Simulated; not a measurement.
Crystal: MnSiNi.

```
Ni Mn Si
1.0
     4.05641    0.00000    0.00000
    -2.02821    3.51296    0.00000
     0.00000    0.00000    4.84422
Ni Mn Si
2 2 2
Direct
  0.00000 0.00000 0.00000
  0.00000 0.00000 0.50000
  0.33333 0.66667 0.25000
  0.66667 0.33333 0.75000
  0.66667 0.33333 0.25000
  0.33333 0.66667 0.75000
```

The cell comes from a database or a generator and needn't be the stable form of this composition.

- Program: an electronic-structure code
- Task: single point
- Functional: PBE
- Potentials or basis: built-in PAW
- Cutoff: 420 eV (not typed: the program's choice for these potentials)
- k mesh: 8 × 8 × 6
- Occupations: fermi-dirac, width 0.05 eV
- Spin: collinear spin, ferromagnetic start
- Starting moments: [1.0, 1.0, 4.0, 4.0, 0.0, 0.0] μB

On this cell: pressure 0.7 GPa; largest force under 0.003 eV/Å; net moment 4.27 μB per cell; site moments Ni +0.16; Mn +1.94; Si -0.06 μB; band gap on the k mesh none (metal or under the smearing width).

The same run follows on a disturbed copy (atoms moved at random, drawn with an rms of 0.05 Å):

```
Ni Mn Si
1.0
     4.05641    0.00000    0.00000
    -2.02821    3.51296    0.00000
     0.00000    0.00000    4.84422
Ni Mn Si
2 2 2
Direct
  0.00709 0.99805 0.00761
  0.99368 0.99077 0.49862
  0.33865 0.66681 0.26165
  0.66176 0.33796 0.74982
  0.67756 0.33921 0.23480
  0.34382 0.67054 0.75387
```

Question: What does the disturbed cell give?

Answer: The energy (extrapolated to zero smearing) moves by +9.7 meV/atom; pressure 1.0 GPa; largest force 0.814 eV/Å; net moment 4.25 μB per cell; site moments Ni +0.12, +0.21; Mn +1.94, +1.89; Si -0.05, -0.06 μB; band gap on the k mesh none (metal or under the smearing width).

Forces on the atoms (eV/Å):
```
Ni  -0.101  0.068 -0.422
Ni   0.064  0.189  0.398
Mn   0.051  0.060 -0.146
Mn   0.570 -0.173 -0.556
Si  -0.083 -0.192  0.552
Si  -0.500  0.047  0.174
```

Stress tensor (GPa, compression positive):
```
 1.04  0.02  0.11
 0.02  0.67 -0.05
 0.11 -0.05  1.43
```

Run times: of two timed runs behind this (PBE single point; inputs of 6 atoms), the shorter needed 13 s of wall time and the longer 2.1 min, on 2 threads of Intel Xeon Platinum 8488C (Sapphire Rapids). Launch command: `dft run input.yaml --threads 2 --pin off --max-ram 5120MiB --backend cpu --events-out ev --progress --plain --runs-dir out`. The hosts were shared, so the times are rough. The program was a development build.
